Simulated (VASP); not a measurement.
# SiO2 (Quartz): relaxation of shape and atoms at fixed volume with PBEsol

SiO2 (Quartz):

```xyz
9
Lattice="4.9493 0.0000 0.0000 -2.4746 4.2862 0.0000 0.0000 0.0000 5.4444" Properties=species:S:1:pos:R:3 pbc="T T T"
Si    0.1494    4.2862    1.8148
Si   -1.3120    2.2725    3.6296
Si    1.1626    2.0138    0.0000
O    -0.3036    1.7693    4.7992
O     1.0942    3.1386    1.1696
O    -0.7906    3.6645    2.9844
O     1.6841    0.6217    0.6452
O     2.1710    2.5169    4.2748
O     3.5688    1.1476    2.4600
```

```yaml
Program: VASP 6.6.1
Task: relaxation of shape and atoms at fixed volume
Functional: PBEsol
Potentials_or_basis: VASP PAW PBE potentials, release 64 (Si, O)
Cutoff: 600 eV
k_mesh: 6 × 6 × 5
Occupations: gaussian, width 0.03 eV
Spin: no spin polarisation
Further_INCAR_settings: ALGO = Fast; EDIFF = 1e-07; IBRION = 2; EDIFFG = -0.01; NSW = 40; ISIF = 4
```

| Quantity | Value |
| --- | --- |
| Pressure after relaxing | 0.0 GPa |
| Largest force after relaxing | 0.005 eV/Å |
| Band gap on the k mesh | 5.71 eV, indirect (least direct gap 6.02 eV) |

Forces on the atoms (eV/Å):
```
Si   0.002  0.000  0.000
Si  -0.001  0.002  0.000
Si  -0.001 -0.002  0.000
O    0.002 -0.004  0.001
O    0.003  0.004  0.001
O   -0.005  0.001  0.001
O   -0.005 -0.001 -0.001
O    0.002  0.004 -0.001
O    0.003 -0.004 -0.001
```

Final structure:
```yaml
crystal:
  lattice:
    - [4.94929, 0.00000, 0.00000]
    - [-2.47465, 4.28621, 0.00000]
    - [0.00000, 0.00000, 5.44439]
  atoms:
    - { symbol: Si, position: [0.53018, 0.00000, 0.33333] }
    - { symbol: Si, position: [0.00000, 0.53018, 0.66667] }
    - { symbol: Si, position: [0.46982, 0.46982, 0.00000] }
    - { symbol: O, position: [0.14505, 0.41279, 0.88150] }
    - { symbol: O, position: [0.58721, 0.73226, 0.21483] }
    - { symbol: O, position: [0.26774, 0.85495, 0.54817] }
    - { symbol: O, position: [0.41279, 0.14505, 0.11850] }
    - { symbol: O, position: [0.73226, 0.58721, 0.78517] }
    - { symbol: O, position: [0.85495, 0.26774, 0.45183] }
```

Levels at points of the mesh, in eV from the valence-band top:
| k point | band 22 | band 23 | band 24 | band 25 | band 26 | band 27 |
| --- | --- | --- | --- | --- | --- | --- |
| (0.00, 0.00, 0.00) | -0.69 | -0.31 | -0.31 | 5.71 | 9.03 | 9.03 |
| (0.50, 0.00, 0.00) | -0.76 | -0.27 | -0.04 | 7.94 | 8.71 | 9.39 |

Run time: 21 s on 4 MPI ranks on Intel(R) Xeon(R) 6975P-C (Granite Rapids) (shared host), peak memory 0.3 GiB a rank.

Caveat: the relaxation stopped at its first step, so nothing moved; the PAW data sets were made with another functional, which shifts forces and pressure a little; an odd mesh through Γ misses points on the zone boundary, where band edges often lie. As with any semilocal functional, this PBEsol gap is likely too small.
